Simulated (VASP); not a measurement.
# H11Cl4O4 (a cell with a defect) in VASP: notebook, part 2 of 2

VASP 6.6.1.

### 3 Single point, PBE

File INCAR:

```
SYSTEM = H11Cl4O4
  PREC = Accurate
  ENCUT = 520
  EDIFF = 1E-7
  ISMEAR = -1
  SIGMA = 0.05
  LREAL = Auto
  LASPH = .True.
  NELM = 100
  ALGO = Fast
  ISIF = 2
  LWAVE = .False.
  LCHARG = .False.
  GGA = PE
  NELECT = 64.0
  NBANDS = 46
```

File KPOINTS:

```
regular mesh
0
Gamma
  2 2 2
  0 0 0
```

File POSCAR:

```
H11Cl4O4
1.0
   -4.7818700000     -2.7608140000      3.4831940000
    4.7818700000     -2.7608140000      3.4831940000
    0.0000000000      5.5216280000      3.4831940000
H Cl O
11 4 4
Direct
    0.2976578790      0.4276488658      0.4177820410
    0.5361732822      0.3724925464      0.4884713966
    0.4831574517      0.4760681749      0.1741594217
    0.8823369723      1.0115960279      0.5028040176
    0.9984237249      0.8265871840      0.5080776299
    1.0108648990      0.9514111707      0.3123316611
    0.9545591733      0.5836164250      0.9995814144
    0.8265167449      0.3496321788      0.9763295200
    0.2252217838      0.9144500565      0.9261619892
    0.3954851743      0.7781179100      0.9125569172
    0.4801416784      0.9647638032      0.7802074464
    0.0079584156     -0.0506379076      0.0238462028
    0.4559975731      0.4728529038     -0.0448629643
    0.5791381710      0.0490108358      0.5118965950
   -0.0059264590      0.5818770572      0.5708991035
    0.4498347281      0.4487054627      0.3770993515
    1.0167213647      0.9815050163      0.4675851701
    0.9663691231      0.4324775702      1.0539021344
    0.4015773676      0.9323529847      0.8982737684
```

Potentials or basis: VASP PAW PBE potentials, release 64 (H, Cl, O).

Launch:

```
> cat potpaw_PBE.64/H/POTCAR potpaw_PBE.64/Cl/POTCAR potpaw_PBE.64/O/POTCAR > POTCAR
> mpirun -np 1 vasp_std > vasp.out
```

OUTCAR:

```text
SYSTEM = H11Cl4O4
   PREC = Accurate
   ENCUT = 520
   EDIFF = 1E-7
   ISMEAR = -1
   LREAL = Auto
   LASPH = .True.
   NELM = 100
   ISIF = 2
   GGA = PE
   NELECT = 64.0

 ion  position               nearest neighbor table
   1  0.298  0.428  0.418-  16 1.05
   2  0.536  0.372  0.488-  16 1.06
   3  0.483  0.476  0.174-  16 1.38  13 1.43
   4  0.882  0.012  0.503-  17 0.95
   5  0.998  0.827  0.508-  17 1.06  15 1.68
   6  0.011  0.951  0.312-  17 1.02
   7  0.955  0.584  1.000-  18 1.08
   8  0.827  0.350  0.976-  18 1.10
   9  0.225  0.914  0.926-  19 1.18  12 1.62
  10  0.395  0.778  0.913-  19 1.02
  11  0.480  0.965  0.780-  19 0.98
  12  0.008  0.949  0.024-   9 1.62
  13  0.456  0.473  0.955-   3 1.43
  14  0.579  0.049  0.512-
  15  0.994  0.582  0.571-   5 1.68
  16  0.450  0.449  0.377-   1 1.05   2 1.06   3 1.38
  17  0.017  0.982  0.468-   4 0.95   6 1.02   5 1.06
  18  0.966  0.432  0.054-   7 1.08   8 1.10
  19  0.402  0.932  0.898-  11 0.98  10 1.02   9 1.18

  LATTYP: Found a trigonal (rhomboedric) cell.
 ALAT       =     6.5284772406
 COS(alpha) =    -0.0730049790

  Lattice vectors:

 A1 = (  -4.7818700000,  -2.7608140000,   3.4831940000)
 A2 = (   4.7818700000,  -2.7608140000,   3.4831940000)
 A3 = (   0.0000000000,   5.5216280000,   3.4831940000)

Analysis of symmetry for initial positions (statically):
=====================================================================
 Subroutine PRICEL returns:
 Original cell was already a primitive cell.

 Routine SETGRP: Setting up the symmetry group for a
 trigonal (rhombohedral) supercell.

 Subroutine GETGRP returns: Found  1 space group operations
 (whereof  1 operations were pure point group operations)
 out of a pool of 12 trial point group operations.

The static configuration has the point symmetry C_1 .

Analysis of symmetry for dynamics (positions and initial velocities):
[... 153 lines left out ...]
   GGA     = PE    functional components
   LHFCALC =     F    Hartree Fock is set to
   AEXX    =    0.0000 exact exchange contribution
   IVDW    =     0    specifies the selected vdW correction
   LEPSILON=     F    determine dielectric tensor
   LRPA    =     F    only Hartree local field effects (RPA)
 non-spin polarized calculation
 RMM-DIIS sequential band-by-band and
  energy-cutoff  :      520.00
  volume of cell :      275.91
 maximum number of plane-waves:      7454
 NGX is ok and might be reduce to    50
   NGX = 25   NGY = 25   NGZ = 25

 number of electron      64.0000002 magnetization

 Free energy of the ion-electron system (eV)
  ---------------------------------------------------
  ext. energy  EPLUGINS =         0.00000000
  ---------------------------------------------------
  free energy    TOTEN  =       -79.49596378 eV

  energy without entropy =      -79.49596378  energy(sigma->0) =      -79.49596378

 E-fermi :  -0.6645     XC(G=0):  -7.0465

 val. band max:       -1.8197453157   @ k =   0.0000   0.0000   0.0000
 cond. band min:       2.2279537648   @ k =   0.0000   0.0000   0.0000
 fundamental gap:      4.0476990804
 Fermi energy:        -0.6645482792

 k-point     1 :       0.0000    0.0000    0.0000
  band No.  band energies     occupation
      1     -24.0516      2.00000
      2     -23.2916      2.00000
      3     -21.4020      2.00000
      4     -19.5087      2.00000
      5     -16.4551      2.00000
      6     -16.0171      2.00000
[... 365 lines left out ...]
     43       7.0126      0.00000
     44       7.2299      0.00000
 [bands above 44 left out]

------------------------ aborting loop because EDIFF is reached ----------------------------------------

  FORCE on cell =-STRESS in cart. coord.  units (eV):
  Direction    XX          YY          ZZ          XY          YZ          ZX
  --------------------------------------------------------------------------------------
  -------------------------------------------------------------------------------------
  Total        5.8634978      4.0473707     -0.2019458      0.8392029      2.5584734      1.3691381
  in kB       34.0489342     23.5028070     -1.1726854      4.8731946     14.8568816      7.9504921
  external PRESSURE =      18.7930186 kB  Pullay stress =       0.0000000 kB

 VOLUME and BASIS-vectors are now :
 -----------------------------------------------------------------------------
  energy-cutoff  :      520.00
  volume of cell :      275.91
      direct lattice vectors                 reciprocal lattice vectors
    -4.781870000 -2.760814000  3.483194000    -0.104561605 -0.060368669  0.095697608
     4.781870000 -2.760814000  3.483194000     0.104561605 -0.060368669  0.095697608
     0.000000000  5.521628000  3.483194000     0.000000000  0.120737338  0.095697608

 POSITION                                       TOTAL-FORCE (eV/Angst)
 -----------------------------------------------------------------------------------
      0.62160      0.30440      3.98160        -1.065275     -1.747989      0.978627
     -0.78270      0.18850      4.86650         1.293243     -1.575855     -1.340776
     -0.03390     -1.68660      3.94780         0.006662      0.645094     -0.274469
     -4.16377      0.30831      4.86511         2.968043      0.783575     -0.516597
     -0.82170     -2.23310      8.12660        -1.435682      0.630276      0.102280
      4.49757     -0.93209      4.43971         0.367962     -0.638095      0.195272
[... 11 lines left out ...]
     -2.55300     -3.56433      5.06021         3.200549     -1.212869     -2.711071
      2.53810      1.27720      7.77520        -0.658973      3.012378     -0.714474
 -----------------------------------------------------------------------------------
    total drift:                                0.008347     -0.000339     -0.001456

  FREE ENERGIE OF THE ION-ELECTRON SYSTEM (eV)
  ---------------------------------------------------
  free  energy   TOTEN  =       -79.4959637790 eV

  energy  without entropy=      -79.4959637789  energy(sigma->0) =      -79.49596378
```

OSZICAR:

```text
N       E                     dE             d eps       ncg     rms          rms(c)
DAV:   1     0.413290706970E+03    0.41329E+03   -0.28073E+04   736   0.118E+03
DAV:   2    -0.412759238338E+02   -0.45457E+03   -0.43677E+03   966   0.255E+02
DAV:   3    -0.847165301438E+02   -0.43441E+02   -0.43211E+02   904   0.869E+01
DAV:   4    -0.853829641963E+02   -0.66643E+00   -0.66479E+00   952   0.121E+01
DAV:   5    -0.853962011179E+02   -0.13237E-01   -0.13229E-01   904   0.167E+00    0.158E+01
RMM:   6    -0.795602699905E+02    0.58359E+01   -0.17238E+01   900   0.155E+01    0.722E+00
RMM:   7    -0.795020862039E+02    0.58184E-01   -0.18497E+00   940   0.499E+00    0.482E+00
RMM:   8    -0.794884237560E+02    0.13662E-01   -0.39329E-01   935   0.261E+00    0.839E-01
RMM:   9    -0.794933633174E+02   -0.49396E-02   -0.88751E-02   963   0.102E+00    0.362E-01
RMM:  10    -0.794954607578E+02   -0.20974E-02   -0.16939E-02   932   0.516E-01    0.135E-01
RMM:  11    -0.794957746212E+02   -0.31386E-03   -0.43087E-03  1012   0.220E-01    0.969E-02
RMM:  12    -0.794959715491E+02   -0.19693E-03   -0.10040E-03   936   0.129E-01    0.408E-02
RMM:  13    -0.794959556495E+02    0.15900E-04   -0.25121E-04   975   0.598E-02    0.127E-02
RMM:  14    -0.794959633072E+02   -0.76577E-05   -0.77620E-05   985   0.334E-02    0.840E-03
RMM:  15    -0.794959633398E+02   -0.32609E-07   -0.13946E-05   964   0.156E-02    0.353E-03
RMM:  16    -0.794959635539E+02   -0.21407E-06   -0.36623E-06   994   0.708E-03    0.120E-03
RMM:  17    -0.794959638613E+02   -0.30742E-06   -0.10095E-06   933   0.413E-03    0.166E-03
RMM:  18    -0.794959637790E+02    0.82340E-07   -0.23957E-07   748   0.212E-03
   1 F= -.79495964E+02 E0= -.79495964E+02  d E =-.749464E-10
```

stdout:

```text
POSCAR found type information on POSCAR H ClO
 POSCAR found :  3 types and      19 ions
 scaLAPACK will be used
 LDA part: xc-table for (Slater+PW92), standard interpolation
 POSCAR, INCAR and KPOINTS ok, starting setup
 FFT: planning ... GRIDC
 FFT: planning ... GRID_SOFT
 FFT: planning ... GRID
 WAVECAR not read
 entering main loop
 the old and the new charge density differ
 old charge density:    63.00000 new   64.00000
    0.158E+01
```

It took 2.1 min on 1 thread of Intel Xeon Platinum 8559C (Emerald Rapids), shared host; peak memory 0.36 GiB.

Results:

| Quantity | Value |
| --- | --- |
| Free energy | -79.4960 eV |
| Largest force | 4.366 eV/Å |
| Band gap on the k mesh | 4.05 eV, direct |

Forces in eV/Å, atoms in the order of the input:
```
H   -1.065 -1.748  0.979
H    1.293 -1.576 -1.341
H    0.007  0.645 -0.274
H    2.968  0.784 -0.517
H   -1.436  0.630  0.102
H    0.368 -0.638  0.195
H   -2.283  2.001 -0.990
H   -0.858 -0.787  3.735
H    1.261 -0.863  0.773
H   -0.816 -0.784  0.756
H    0.299 -1.490 -0.654
Cl  -0.228 -0.057 -0.528
Cl   0.013 -0.369  0.100
Cl  -0.166  0.328  0.242
Cl  -0.444  0.223 -0.201
O    0.199  2.900  0.414
O   -1.654 -0.997  0.634
O    3.201 -1.213 -2.711
O   -0.659  3.012 -0.714
```

Levels at points of the mesh, in eV from the valence-band top:
```csv
k point,band 30,band 31,band 32,band 33,band 34,band 35
"(0.00, 0.00, 0.00)",-0.80,-0.68,0.00,4.05,5.41,6.43
"(0.50, 0.00, 0.00)",-0.92,-0.75,-0.03,5.16,5.46,6.10
"(0.00, 0.50, 0.00)",-0.83,-0.68,-0.02,5.08,5.37,6.08
"(0.00, 0.00, 0.50)",-0.73,-0.59,-0.31,5.14,5.47,6.68
"(0.50, 0.50, 0.00)",-0.95,-0.64,-0.04,5.50,6.11,6.42
"(0.50, 0.00, 0.50)",-0.75,-0.55,-0.45,5.88,6.20,6.27
"(0.00, 0.50, 0.50)",-0.73,-0.58,-0.33,5.90,6.07,6.23
"(0.50, 0.50, 0.50)",-0.64,-0.58,-0.45,6.14,6.24,6.65
```

Caveat: the k mesh is coarse (spacing up to 0.48 Å⁻¹), so the values aren't converged; the cell carries a net charge on a neutralising background, which shifts energy and pressure; the cell is charged against a uniform background, so pressure and absolute levels hang on convention.

### 4 Single point, PBE

File INCAR:

```
PREC = Accurate ; ENCUT = 520
EDIFF = 1E-7 ; ISMEAR = -1
SIGMA = 0.05 ; LREAL = Auto
LASPH = T ; NELM = 100
ALGO = Fast ; ISIF = 2
LWAVE = F ; LCHARG = T
GGA = PE ; LELF = T
LVHAR = T ; NBANDS = 46
NELECT = 64.0
```

File KPOINTS:

```
regular mesh
0
Gamma
  2 2 2
```

File POSCAR:

```
H11Cl4O4
1.0
   -4.7818700000     -2.7608140000      3.4831940000
    4.7818700000     -2.7608140000      3.4831940000
    0.0000000000      5.5216280000      3.4831940000
H Cl O
11 4 4
Direct
    0.2564580603      0.5306394998      0.4263289674
    0.4437313369      0.3391279076      0.3945084244
    0.4627903595      0.5202365050      0.2161598590
    0.9169903315      1.0719715418      0.5124491880
    0.9934924182      0.7856448607      0.5190981912
    1.0899545012      1.0583350720      0.3425851814
    1.0090734391      0.6096481097      1.1537338470
    1.1028829286      0.3826416841      1.1734142807
    0.1994537113      0.8944328722      0.8886903272
    0.4331474983      0.7565356288      0.8886679495
    0.4615394241      0.9118444303      0.7377819319
   -0.0153447495     -0.0786463449     -0.0063191380
    0.4778484514      0.4682287838     -0.0651903250
    0.5822396553      0.0383938377      0.5059474554
   -0.0140048552      0.5854049991      0.6063120364
    0.3946129291      0.4828838357      0.3563994810
    1.0798927923      1.0477505551      0.4949495946
    0.9781051288      0.4470576516      1.0889377836
    0.3785553767      0.8924965755      0.8870822200
```

Potentials or basis: VASP PAW PBE potentials, release 64 (H, Cl, O).

Launch:

```
> cat potpaw_PBE.64/H/POTCAR potpaw_PBE.64/Cl/POTCAR potpaw_PBE.64/O/POTCAR > POTCAR
> mpirun -np 1 vasp_std > vasp.out
```

OUTCAR:

```text
PREC = Accurate
   ENCUT = 520
   EDIFF = 1E-7
   ISMEAR = -1
   LREAL = Auto
   LASPH = T
   NELM = 100
   ISIF = 2
   GGA = PE
   NELECT = 64.0

 ion  position               nearest neighbor table
   1  0.256  0.531  0.426-  16 1.10
   2  0.444  0.339  0.395-  16 1.05
   3  0.463  0.520  0.216-  16 1.08
   4  0.917  0.072  0.512-  17 1.10
   5  0.993  0.786  0.519-  15 1.46
   6  0.090  0.058  0.343-  17 1.01
[... 606 lines left out ...]
  -------------------------------------------------------------------------------------
  Total       -5.7473722     -4.7103364      0.5387451     -1.7659026      0.8521221      0.2250101
  in kB      -33.3746007    -27.3526042      3.1284564    -10.2544767      4.9482153      1.3066184
  external PRESSURE =     -19.1995828 kB  Pullay stress =       0.0000000 kB

 VOLUME and BASIS-vectors are now :
 -----------------------------------------------------------------------------
  energy-cutoff  :      520.00
  volume of cell :      275.91
      direct lattice vectors                 reciprocal lattice vectors
    -4.781870000 -2.760814000  3.483194000    -0.104561605 -0.060368669  0.095697608
     4.781870000 -2.760814000  3.483194000     0.104561605 -0.060368669  0.095697608
     0.000000000  5.521628000  3.483194000     0.000000000  0.120737338  0.095697608

 POSITION                                       TOTAL-FORCE (eV/Angst)
 -----------------------------------------------------------------------------------
      1.31110      0.18100      4.22660        -1.914405     -1.209083      0.190522
     -0.50020      0.01700      4.10100         1.443670     -0.237601      0.446450
      0.27470     -1.52040      4.17700         0.507141     -0.324591     -1.101312
     -4.04077      0.09921      5.22971        -2.056649     -1.256797      1.016698
     -0.99390     -2.04560      8.00520        -1.063194      1.053834      0.057705
     -0.15120      1.48223      1.70981        -0.069800      0.947889      0.029216
[... 11 lines left out ...]
     -2.53940     -3.44353      5.27391        -0.875766      0.741483      4.906765
      2.45760      1.38900      7.51720        -0.369549     -3.838282     -0.200698
 -----------------------------------------------------------------------------------
    total drift:                               -0.005377      0.002327      0.002378

  FREE ENERGIE OF THE ION-ELECTRON SYSTEM (eV)
  ---------------------------------------------------
  free  energy   TOTEN  =       -78.1672942268 eV

  energy  without entropy=      -78.1672942267  energy(sigma->0) =      -78.16729423
```

OSZICAR:

```text
N       E                     dE             d eps       ncg     rms          rms(c)
DAV:   1     0.403340294760E+03    0.40334E+03   -0.27933E+04   736   0.118E+03
DAV:   2    -0.401932625305E+02   -0.44353E+03   -0.42705E+03   964   0.252E+02
DAV:   3    -0.833532205686E+02   -0.43160E+02   -0.42870E+02   904   0.863E+01
DAV:   4    -0.840408643029E+02   -0.68764E+00   -0.68576E+00   912   0.123E+01
DAV:   5    -0.840543723416E+02   -0.13508E-01   -0.13502E-01   898   0.168E+00    0.154E+01
RMM:   6    -0.783411639242E+02    0.57132E+01   -0.16399E+01   843   0.148E+01    0.733E+00
RMM:   7    -0.782056054287E+02    0.13556E+00   -0.15585E+00   914   0.446E+00    0.483E+00
RMM:   8    -0.781612195425E+02    0.44386E-01   -0.45198E-01   924   0.269E+00    0.868E-01
RMM:   9    -0.781642846404E+02   -0.30651E-02   -0.10129E-01   949   0.109E+00    0.357E-01
RMM:  10    -0.781663328605E+02   -0.20482E-02   -0.19073E-02   925   0.529E-01    0.156E-01
RMM:  11    -0.781670125513E+02   -0.67969E-03   -0.57481E-03   961   0.261E-01    0.111E-01
RMM:  12    -0.781672517156E+02   -0.23916E-03   -0.12074E-03   925   0.131E-01    0.346E-02
RMM:  13    -0.781672822311E+02   -0.30515E-04   -0.43343E-04   959   0.730E-02    0.156E-02
RMM:  14    -0.781672918300E+02   -0.95989E-05   -0.67355E-05   966   0.292E-02    0.746E-03
RMM:  15    -0.781672936123E+02   -0.17823E-05   -0.17229E-05   950   0.161E-02    0.342E-03
RMM:  16    -0.781672941590E+02   -0.54664E-06   -0.40402E-06  1013   0.726E-03    0.185E-03
RMM:  17    -0.781672942268E+02   -0.67794E-07   -0.64958E-07   879   0.331E-03
   1 F= -.78167294E+02 E0= -.78167294E+02  d E =-.344969E-10
```

Run time: 2.2 min. Hardware: 1 thread of Intel Xeon Platinum 8559C (Emerald Rapids), shared host; peak memory 0.37 GiB.

What came out:

```
Free energy            : -78.1673 eV
Largest force          : 5.039 eV/Å
Band gap on the k mesh : 3.49 eV, indirect (least direct gap 3.52 eV)
```

Forces in eV/Å, atoms in the order of the input:
```
H   -1.914 -1.209  0.191
H    1.444 -0.238  0.446
H    0.507 -0.325 -1.101
H   -2.057 -1.257  1.017
H   -1.063  1.054  0.058
H   -0.070  0.948  0.029
H   -1.791  0.200 -3.361
H    2.794 -1.146 -2.012
H   -0.558  0.000  0.582
H   -0.969  1.859 -0.513
H    2.088  1.532  0.729
Cl   0.322  0.296  0.316
Cl  -0.092  0.292  0.557
Cl   0.059 -0.044  0.032
Cl   0.736 -2.038  0.242
O   -0.462  2.330  0.136
O    2.271  0.844 -2.054
O   -0.876  0.741  4.907
O   -0.370 -3.838 -0.201
```

Levels at points of the mesh, in eV from the valence-band top:
```csv
k point,band 30,band 31,band 32,band 33,band 34,band 35
"(0.00, 0.00, 0.00)",-0.59,-0.51,-0.02,3.49,4.95,6.00
"(0.50, 0.00, 0.00)",-0.49,-0.48,-0.30,4.23,4.74,6.08
"(0.00, 0.50, 0.00)",-0.69,-0.55,-0.04,4.33,4.97,5.58
"(0.00, 0.00, 0.50)",-0.63,-0.53,0.00,4.27,5.04,5.80
"(0.50, 0.50, 0.00)",-0.60,-0.46,-0.26,4.55,5.24,6.11
"(0.50, 0.00, 0.50)",-0.53,-0.44,-0.26,4.64,4.98,6.17
"(0.00, 0.50, 0.50)",-0.64,-0.58,-0.03,4.61,5.24,5.87
"(0.50, 0.50, 0.50)",-0.58,-0.46,-0.28,4.70,5.33,6.16
```

Caveat: the k mesh is coarse (spacing up to 0.48 Å⁻¹), so the values aren't converged; the cell carries a net charge on a neutralising background, which shifts energy and pressure; the cell is charged against a uniform background, so pressure and absolute levels hang on convention.
